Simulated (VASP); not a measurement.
The system is InCo3N.

```xyz
5
Lattice="3.8271 0.0000 0.0000 0.0000 3.8271 0.0000 0.0000 0.0000 3.8271" Properties=species:S:1:pos:R:3 pbc="T T T"
In    0.0000    0.0000    0.0000
Co    0.0000    1.9136    1.9136
Co    1.9136    0.0000    1.9136
Co    1.9136    1.9136    0.0000
N     1.9136    1.9136    1.9136
```

The cell comes from a database or a generator and needn't be the stable form of this composition.

Base run:

| Item | Value |
| --- | --- |
| Program | VASP 6.6.1 |
| Functional | AM05 |
| Potentials or basis | VASP PAW PBE potentials, release 64 (In_d, Co, N) |
| Cutoff | 520 eV |
| k mesh | 5 × 5 × 5 |
| Occupations | fermi-dirac, width 0.05 eV |
| Spin | collinear spin, ferromagnetic start |
| Starting moments | [0.0, 2.0, 2.0, 2.0, 0.0] μB |

Its results: pressure -7.4 GPa; net moment 2.47 μB per cell; site moments In -0.05; Co +0.83; N +0.08 μB.

Question: After a change of settings the same cell gave: pressure -6.1 GPa; net moment 2.58 μB per cell; site moments In -0.05; Co +0.86; N +0.09 μB. Which change was it?
A. functional from AM05 to revPBE
B. functional from AM05 to PBEsol
C. functional from AM05 to BLYP
D. functional from AM05 to RPBE

Answer: B.

Caveats: the PAW data sets were made with another functional, which shifts forces and pressure a little.

Runs at the PBE level aren't shown here.

Time and hardware: 11 timed runs behind this (inputs of 5 atoms) took 1.7 to 8.3 min of wall time each (median 2.2 min), on one MPI rank of Intel Xeon Platinum 8259CL (Skylake/Cascade Lake). Of these: PBEsol band structure, 1.9 min; revPBE band structure, 1.9 min; RPBE band structure, 1.9 min; AM05 band structure, 1.9 min; BLYP band structure, 2.2 min. This isn't a like-for-like benchmark. The hosts were shared with other jobs.
